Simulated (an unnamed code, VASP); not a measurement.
## Cross-check of CsCa2Ta3O10 (P4/mmm) between VASP and the unnamed code

Wanted: the spread between two codes on one cell, functional and k mesh. The structure shown is the end of the unnamed-code relaxation below.

Main program and level: unnamed code; plane waves, with VASP 6.6.1 beside it; PBEsol.

## 1. The structure

The cell holds 64 atoms: 4 Cs, 8 Ca, 12 Ta and 40 O. Its edges and angles: a = 7.681 Å, b = 7.589 Å, c = 15.518 Å, α = 89.7°, β = 90.0°, γ = 90.0°. It derives from CsCa2Ta3O10 (P4/mmm), repeated 2×2×1. As first built, before any earlier steps moved the atoms or strained the cell (in the runner's words): CsCa2Ta3O10, space group P4/mmm, measured structure (Crystallography Open Database), 2 x 2 x 1 conventional cells; every coordinate displaced by a Gaussian of 0.04 A.

## 2. The unnamed code: relaxation, PBEsol

The unnamed code runs on its default PAW (the set named soft_2) files.

This run makes the geometry at which the two programs are then compared.

File input.yaml:

```yaml
crystal:
  lattice:
    - [7.7318, 0.0, 0.0]
    - [0.0, 7.7318, 0.0]
    - [0.0, 0.0, 15.2538]
  atoms:
    - { symbol: Cs, position: [0.26048, 0.24589, 0.50391] }
    - { symbol: Ca, position: [0.24665, 0.24657, 0.14422] }
    - { symbol: Ca, position: [0.24922, 0.24177, 0.85709] }
    - { symbol: Ta, position: [0.00238, 0.00295, 0.99777] }
    - { symbol: Ta, position: [0.00815, 0.00274, 0.27869] }
    - { symbol: Ta, position: [0.00279, 0.00529, 0.72164] }
    - { symbol: O, position: [0.00878, 0.24712, 0.25204] }
    - { symbol: O, position: [0.2503, 0.99845, 0.25447] }
    - { symbol: O, position: [0.99197, 0.2506, 0.741] }
    - { symbol: O, position: [0.25042, 0.00264, 0.7439] }
    - { symbol: O, position: [0.00326, 0.00063, 0.12467] }
    - { symbol: O, position: [0.98959, 0.9944, 0.87547] }
    - { symbol: O, position: [0.99482, 0.99735, 0.39583] }
    - { symbol: O, position: [0.01133, 0.99379, 0.60781] }
    - { symbol: O, position: [0.00326, 0.2503, 0.00127] }
    - { symbol: O, position: [0.2556, 0.00338, 0.0018] }
    - { symbol: Cs, position: [0.25052, 0.75654, 0.49956] }
    - { symbol: Ca, position: [0.25349, 0.73584, 0.14906] }
    - { symbol: Ca, position: [0.25877, 0.74939, 0.85436] }
    - { symbol: Ta, position: [0.99456, 0.49966, 0.00418] }
    - { symbol: Ta, position: [0.00654, 0.50508, 0.28284] }
    - { symbol: Ta, position: [0.01003, 0.49365, 0.72099] }
    - { symbol: O, position: [0.99804, 0.75867, 0.25649] }
    - { symbol: O, position: [0.2453, 0.49626, 0.25536] }
    - { symbol: O, position: [0.00332, 0.75578, 0.74849] }
    - { symbol: O, position: [0.24226, 0.50555, 0.74499] }
    - { symbol: O, position: [0.99502, 0.49516, 0.12436] }
    - { symbol: O, position: [0.99527, 0.49261, 0.87391] }
    - { symbol: O, position: [0.99654, 0.49875, 0.39367] }
    - { symbol: O, position: [0.00189, 0.5014, 0.60383] }
    - { symbol: O, position: [0.00926, 0.75453, 0.99897] }
    - { symbol: O, position: [0.2498, 0.50464, 0.00099] }
    - { symbol: Cs, position: [0.74819, 0.25371, 0.49602] }
    - { symbol: Ca, position: [0.74388, 0.24742, 0.1446] }
    - { symbol: Ca, position: [0.75204, 0.25521, 0.85807] }
    - { symbol: Ta, position: [0.49814, 0.00043, 0.00169] }
    - { symbol: Ta, position: [0.49817, 0.00933, 0.27671] }
    - { symbol: Ta, position: [0.49954, 0.01223, 0.72241] }
    - { symbol: O, position: [0.49978, 0.25702, 0.25485] }
    - { symbol: O, position: [0.75535, 0.99588, 0.25021] }
    - { symbol: O, position: [0.49081, 0.24313, 0.74553] }
    - { symbol: O, position: [0.74974, 0.00486, 0.74525] }
    - { symbol: O, position: [0.50338, 0.99756, 0.12731] }
    - { symbol: O, position: [0.49763, 0.99895, 0.87867] }
    - { symbol: O, position: [0.49752, 0.99998, 0.38634] }
    - { symbol: O, position: [0.49151, 0.99765, 0.60759] }
    - { symbol: O, position: [0.4935, 0.2415, 0.99838] }
    - { symbol: O, position: [0.74579, 0.99709, 0.99711] }
    - { symbol: Cs, position: [0.75397, 0.75616, 0.49973] }
    - { symbol: Ca, position: [0.7468, 0.74155, 0.14597] }
    - { symbol: Ca, position: [0.75425, 0.74921, 0.85577] }
    - { symbol: Ta, position: [0.50744, 0.49378, 0.00043] }
    - { symbol: Ta, position: [0.49972, 0.50159, 0.27802] }
    - { symbol: Ta, position: [0.49806, 0.50215, 0.71869] }
    - { symbol: O, position: [0.49652, 0.76009, 0.25665] }
    - { symbol: O, position: [0.74542, 0.5049, 0.2493] }
    - { symbol: O, position: [0.50559, 0.74752, 0.74465] }
    - { symbol: O, position: [0.74869, 0.50432, 0.74401] }
    - { symbol: O, position: [0.50305, 0.4943, 0.12735] }
    - { symbol: O, position: [0.50199, 0.4947, 0.87245] }
    - { symbol: O, position: [0.49497, 0.49023, 0.38975] }
    - { symbol: O, position: [0.50347, 0.49683, 0.60455] }
    - { symbol: O, position: [0.49642, 0.74667, 0.99599] }
    - { symbol: O, position: [0.74375, 0.49843, 0.99974] }
kpoints:
  mp_grid: { grid: [1, 1, 1] }
hamiltonian:
  xc: pbesol
scf:
  occupations: { method: gaussian, width: 0.025 }
output:
  forces: true
relax:
  f_tol: 0.03
  max_steps: 200
  cell: {}
```

Command:

```console
dft run input.yaml --threads 4 --pin off --max-ram 8192MiB --backend cpu --events-out ev --progress --plain --runs-dir out
```

Numbers of over 12 decimals in the logs are rounded to 6 here.

What it wrote:

```text
Engine: dft, aarch64-unknown-linux-gnu
Pseudopotentials: kind: paw
Pseudopotential: Cs, paw, valence charge 9, recommended cutoff 420 eV (normal), Cs.paw
Pseudopotential: Ca, paw, valence charge 10, recommended cutoff 420 eV (normal), Ca.paw
Pseudopotential: Ta, paw, valence charge 13, recommended cutoff 420 eV (normal), Ta.paw
Pseudopotential: O, paw, valence charge 6, recommended cutoff 420 eV (normal), O.paw
Functional definition: PBEsol
  exchange = pbesol_x
  correlation = pbesol_c
Crystal: 64 atoms, lattice volume = 911.883 Å³
Basis set: ecut = 420 eV, 17855 PW (Γ), exchange–correlation on 108×108×216 points (8 copies of the dense FFT grid, shifted against one another)
Bands: 320, of which v1, the nominal top of the filled ones, is band 256 counted from 1 (255 counted from 0)
Symmetry: 1 space group operations
Space group: P1 (ITA 1), of the structure as read, at distance tolerance 9.7e-5 Å
k-points: 1
Non-local potential: Cs, projectors of the file, l = 0: 3, l = 1: 2, l = 2: 2, l = 3: 2
Non-local potential: Ca, projectors of the file, l = 0: 3, l = 1: 2, l = 2: 2
Non-local potential: Ta, projectors of the file, l = 0: 3, l = 1: 2, l = 2: 2, l = 3: 1
Non-local potential: O, projectors of the file, l = 0: 2, l = 1: 2, l = 2: 1
PAW form: soft (Blöchl's): semilocal exchange-correlation on the pseudo side does not see the compensation charge
PAW frozen core: Cs, regenerated for the run's functional, and the local potential with it (the file was generated under x = pbe(κ = 0.804, μ = 0.219515), c = pbe(β = 0.066725))
PAW frozen core: Ca, regenerated for the run's functional, and the local potential with it (the file was generated under x = pbe(κ = 0.804, μ = 0.219515), c = pbe(β = 0.066725))
PAW frozen core: Ta, regenerated for the run's functional, and the local potential with it (the file was generated under x = pbe(κ = 0.804, μ = 0.219515), c = pbe(β = 0.066725))
PAW frozen core: O, regenerated for the run's functional, and the local potential with it (the file was generated under x = pbe(κ = 0.804, μ = 0.219515), c = pbe(β = 0.066725))
PAW one-centre angular grid: Cs, 194 points (default); XC on 64 Gauss nodes
PAW one-centre angular grid: Ca, 110 points (default); XC on 64 Gauss nodes
PAW one-centre angular grid: Ta, 590 points (default); XC on 64 Gauss nodes
PAW one-centre angular grid: O, 110 points (default); XC on 64 Gauss nodes
Initial density: superposition of atomic densities (neutral atoms: chi_scale 0, normalization atom), corrected by the library's trained network
Initial wavefunctions: pseudopotential atomic-orbital guess
Functional: x = pbesol(κ = 0.804, μ = 0.123457), c = pbesol(β = 0.046)
SCF iter   1: F=—  HF=-176885.305146 eV  |F-HF|=—  |Δ(HF+E_count)|=         —  Δρ=1.48e-2  dr2=1.57e0  ethr=1.77e-3  ⟨swp⟩=7.0  Hψ=1468  notcnv=0  defer=36
preconditioner: auto → Resta (q_TF=auto, 2.478 Å⁻¹)  ε∞=4.2  [insulator: Δε(μ)=1.911 eV  Ē_g=13.647 eV  σ=0.025 eV  W_gap=1.00  n_scr=240 (ndim 8)  ℏωp=24.6 eV  f_vac=0.056  D(μ)=0.00/eV (n_scr^D=0)  ε∞_Penn≈4.2]
SCF iter   2: F=—  HF=-176884.931634 eV  |F-HF|=—  |Δ(HF+E_count)|=   3.74e-1  Δρ=4.22e-3  dr2=1.34e-1  ethr=3.06e-4  ⟨swp⟩=2.0  Hψ=535  notcnv=0  defer=57
SCF iter   3: F=—  HF=-176884.908042 eV  |F-HF|=—  |Δ(HF+E_count)|=   2.36e-2  Δρ=1.79e-3  dr2=2.04e-2  ethr=2.61e-5  ⟨swp⟩=2.0  Hψ=427  notcnv=0  defer=57
SCF iter   4: F=—  HF=-176884.906771 eV  |F-HF|=—  |Δ(HF+E_count)|=   1.27e-3  Δρ=9.60e-4  dr2=9.37e-3  ethr=3.98e-6  ⟨swp⟩=2.0  Hψ=422  notcnv=0  defer=57
SCF iter   5: F=—  HF=-176884.905560 eV  |F-HF|=—  |Δ(HF+E_count)|=   1.21e-3  Δρ=2.31e-4  dr2=4.20e-4  ethr=1.83e-6  ⟨swp⟩=2.0  Hψ=402  notcnv=0  defer=57
SCF iter   6: F=—  HF=-176884.905786 eV  |F-HF|=—  |Δ(HF+E_count)|=   2.26e-4  Δρ=1.55e-4  dr2=2.10e-4  ethr=8.19e-8  ⟨swp⟩=2.0  Hψ=435  notcnv=0  defer=57
SCF iter   7: F=—  HF=-176884.905771 eV  |F-HF|=—  |Δ(HF+E_count)|=   1.42e-5  Δρ=3.42e-5  dr2=1.34e-5  ethr=4.09e-8  ⟨swp⟩=2.0  Hψ=435  notcnv=0  defer=57
SCF iter   8: F=—  HF=-176884.903728 eV  |F-HF|=—  |Δ(HF+E_count)|=   2.04e-3  Δρ=2.39e-5  dr2=5.05e-6  ethr=2.62e-9  ⟨swp⟩=3.0  Hψ=521  notcnv=0  defer=57
SCF iter   9: F=—  HF=-176884.903729 eV  |F-HF|=—  |Δ(HF+E_count)|=   4.07e-7  Δρ=1.09e-5  dr2=1.07e-6  ethr=9.86e-10  ⟨swp⟩=2.0  Hψ=435  notcnv=0  defer=57
SCF iter  10: F=—  HF=-176884.903729 eV  |F-HF|=—  |Δ(HF+E_count)|=   4.38e-8  Δρ=3.48e-6  dr2=1.15e-7  ethr=2.10e-10  ⟨swp⟩=2.0  Hψ=423  notcnv=0  defer=57
SCF iter  11: F=-176884.903729 eV  HF=-176884.903729 eV  |F-HF|=2.49e-8  |Δ(HF+E_count)|=   9.51e-8  Δρ=2.67e-6  dr2=6.08e-8  ethr=1.95e-11  ⟨swp⟩=4.0  Hψ=975  notcnv=0
SCF 1 converged in 11 iterations: F = -176884.903729 eV  dr2 = 6.08e-8
[...]
atom  11  O     -0.00032053    -0.00077676     0.00268735
  atom  12  O      0.00035392     0.00051011    -0.00279951
  atom  13  O     -0.00214171     0.00020717    -0.00878670
  atom  14  O      0.00353992     0.00150189     0.00601737
  atom  15  O      0.00464803    -0.00133873    -0.00004288
  atom  16  O      0.00013863     0.00020181     0.00245744
  atom  17  Cs    -0.00155413     0.00156377    -0.00007575
  atom  18  Ca    -0.00134109     0.00155570     0.00305153
  atom  19  Ca    -0.00103262    -0.00065680    -0.00207995
  atom  20  Ta    -0.00450839     0.01031435     0.00668285
  atom  21  Ta    -0.00099175    -0.00296885     0.00378182
  atom  22  Ta     0.00125174     0.00105545    -0.00605399
  atom  23  O      0.00010467    -0.00184840    -0.00162622
  atom  24  O     -0.00245855    -0.00078554    -0.00425392
  atom  25  O     -0.00015925    -0.00088441    -0.00060486
  atom  26  O      0.00040955    -0.00025282     0.00200565
  atom  27  O     -0.00024925    -0.00031188     0.00262859
  atom  28  O     -0.00077796     0.00006994    -0.00303312
  atom  29  O      0.00414234     0.00045651    -0.00638015
  atom  30  O     -0.00328782    -0.00056482     0.00623166
  atom  31  O      0.01138206     0.00197438     0.00342344
  atom  32  O     -0.00015235    -0.00129789    -0.00405288
  atom  33  Cs    -0.00174876    -0.00210937     0.00033596
  atom  34  Ca    -0.00121060     0.00065868     0.00190297
[...]
atom  57  O     -0.00044453    -0.00086443    -0.00159441
  atom  58  O     -0.00299944     0.00096544     0.00431459
  atom  59  O     -0.00051061     0.00073716     0.00359475
  atom  60  O      0.00040638    -0.00037568    -0.00114518
  atom  61  O     -0.00318828    -0.00033132    -0.00592385
  atom  62  O      0.00302159    -0.00107154     0.00669296
  atom  63  O      0.00477780     0.00145258     0.00072064
  atom  64  O     -0.00046823     0.00134584     0.00381815
  max |Σ_I F_I| component: 6.50e-6 eV/Å
--- Stress (GPa, compression-positive) ---
        0.030792       0.000468      -0.001504
        0.000468       0.012695       0.001164
       -0.001504       0.001164       0.007743
  P = ⅓ Tr σ = 0.0171 GPa (0.171 kbar)
--- Relaxed structure (25 steps of the walk, 24 accepted, 2 SCFs on fresh bases) ---
  F+E_penalty+E_count = -176893.54527487 eV   max|allowed force component| = 1.143e-2 eV/Å   (the final SCF, on the basis selected at the relaxed cell)
  cell:  # Å, volume = 904.5920 Å³
    - [7.680824, -9.080667577523e-6, 0.000203871]
    - [-9.080667577523e-6, 7.589327, 0.019155]
    - [0.000402209, 0.037791, 15.518307]
  atoms:
    - { symbol: Cs, position: [0.252318, 0.278473, 0.494679] }
    - { symbol: Ca, position: [0.250515, 0.283029, 0.144441] }
    - { symbol: Ca, position: [0.261041, 0.256873, 0.862021] }
    - { symbol: Ta, position: [0.012287, -0.00715486, 1.001863] }
    - { symbol: Ta, position: [0.00658538, 0.0070618, 0.280068] }
    - { symbol: Ta, position: [-0.000223351, -0.00695592, 0.721187] }
    - { symbol: O, position: [0.00302729, 0.256061, 0.235089] }
    - { symbol: O, position: [0.253365, 1.015538, 0.233868] }
    - { symbol: O, position: [1.001683, 0.245892, 0.744633] }
    - { symbol: O, position: [0.253824, -0.017445, 0.734982] }
    - { symbol: O, position: [-0.044951, -0.026821, 0.124580] }
    - { symbol: O, position: [1.050217, 1.022226, 0.879788] }
    - { symbol: O, position: [1.030865, 1.026141, 0.393909] }
    - { symbol: O, position: [-0.025372, 0.977540, 0.607329] }
    - { symbol: O, position: [0.023016, 0.251434, 0.021020] }
    - { symbol: O, position: [0.243374, -0.078616, 0.021746] }
    - { symbol: Cs, position: [0.250953, 0.778632, 0.503608] }
    - { symbol: Ca, position: [0.254458, 0.756600, 0.150092] }
    - { symbol: Ca, position: [0.264783, 0.776289, 0.859674] }
    - { symbol: Ta, position: [1.009094, 0.507614, -0.00146145] }
    - { symbol: Ta, position: [-0.00416012, 0.499286, 0.280845] }
    - { symbol: Ta, position: [0.00651142, 0.501420, 0.720979] }
    - { symbol: O, position: [1.007711, 0.754268, 0.259937] }
    - { symbol: O, position: [0.251311, 0.494774, 0.264428] }
    - { symbol: O, position: [0.00664496, 0.744806, 0.765613] }
    - { symbol: O, position: [0.253063, 0.495667, 0.765639] }
    - { symbol: O, position: [1.045148, 0.544502, 0.120554] }
    - { symbol: O, position: [0.939086, 0.469905, 0.879903] }
    - { symbol: O, position: [0.972578, 0.478392, 0.394618] }
    - { symbol: O, position: [0.030665, 0.518996, 0.607135] }
    - { symbol: O, position: [-0.096327, 0.753358, 0.988353] }
    - { symbol: O, position: [0.239315, 0.545075, -0.038359] }
    - { symbol: Cs, position: [0.750898, 0.220390, 0.495751] }
    - { symbol: Ca, position: [0.764757, 0.223177, 0.139946] }
    - { symbol: Ca, position: [0.754442, 0.242781, 0.849506] }
    - { symbol: Ta, position: [0.512316, 0.00656994, -0.00224571] }
    - { symbol: Ta, position: [0.499762, 0.00637954, 0.278399] }
    - { symbol: Ta, position: [0.506569, -0.00764005, 0.719511] }
    - { symbol: O, position: [0.506415, 0.254686, 0.234007] }
    - { symbol: O, position: [0.753775, 1.017199, 0.264678] }
    - { symbol: O, position: [0.508026, 0.245186, 0.739644] }
    - { symbol: O, position: [0.753418, -0.016114, 0.765698] }
[...]
- { symbol: Cs, position: [0.752370, 0.720487, 0.505174] }
    - { symbol: Ca, position: [0.761096, 0.742491, 0.137608] }
    - { symbol: Ca, position: [0.750519, 0.716447, 0.855162] }
    - { symbol: Ta, position: [0.509106, 0.491800, 0.00105436] }
    - { symbol: Ta, position: [0.506502, 0.498019, 0.278650] }
    - { symbol: Ta, position: [0.495833, 0.500134, 0.718786] }
[...]
- { symbol: O, position: [0.503016, 0.743434, 0.764518] }
    - { symbol: O, position: [0.751364, 0.504937, 0.735161] }
    - { symbol: O, position: [0.439076, 0.529513, 0.119685] }
    - { symbol: O, position: [0.545177, 0.454982, 0.879032] }
    - { symbol: O, position: [0.530517, 0.480482, 0.392501] }
    - { symbol: O, position: [0.472558, 0.521030, 0.605015] }
    - { symbol: O, position: [0.522998, 0.748012, 0.978581] }
    - { symbol: O, position: [0.739315, 0.454387, 1.037971] }
```

Wall time 6.4 min (4 threads of Arm Neoverse N1, shared host); peak memory 1.2 GiB.

(Part 1 of 2 ends here.)

[Lines on the potential files, build, host, timing and source positions are cut from VASP's logs without a mark.]

[Logs are printed without paths, hosts, clocks, repeated set-up lines and the standing remarks that a program may print on its own settings, such as how far it seeks lower states.]

[Hosts, paths, dates, database ids (printed as entryN), source tags and the programs' standing remarks are cut or masked in the printed files.]

[VASP runs that did not converge can be left out without a line of their own.]
